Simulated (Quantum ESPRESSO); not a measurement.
The system is Mn3Si.

```
Mn Si
1.0
     0.00000    2.86100    2.86100
     2.86100    0.00000    2.86100
     2.86100    2.86100    0.00000
Mn Si
3 1
Direct
  0.75000 0.75000 0.75000
  0.25000 0.25000 0.25000
  0.50000 0.50000 0.50000
  0.00000 0.00000 0.00000
```

Base run:

```yaml
Program: Quantum ESPRESSO 7.5
Functional: PBEsol
Potentials_or_basis: GBRV 1.5 PBEsol
Cutoff: 612 eV
Density_cutoff: 4898 eV
k_mesh: 7 × 7 × 7
Occupations: fermi-dirac, width 0.05 eV
Spin: collinear spin, ferromagnetic start
Starting_moments: "[4.0, 4.0, 4.0, 0.0] μB"
Hubbard_terms: Mn d U = 5 eV
```

Its results: band gap on the k mesh none (metal or under the smearing width); pressure 41.7 GPa; net moment 11.02 μB per cell; site moments Mn +3.49, +3.90; Si -0.21 μB.

Q: The run is repeated on the same cell with these changes: hubbard terms from Mn d U = 5 eV to Mn d U = 1 eV. What comes out?

A: Band gap on the k mesh none (metal or under the smearing width); pressure -0.6 GPa; net moment 6.89 μB per cell; site moments Mn +2.60, +1.62; Si -0.11 μB.

Caveats: the U is typed as a test and isn't derived for this compound; the pressure on the cell as given is tens of GPa (some runs).

Not every run made on this cell is shown here.

Of two timed runs behind this (inputs of 4 atoms), the shorter took 1.9 min of wall time and the longer 2.2 min, on 2 MPI ranks of Arm Neoverse V2. The hosts were shared with other jobs, which can slow a run.
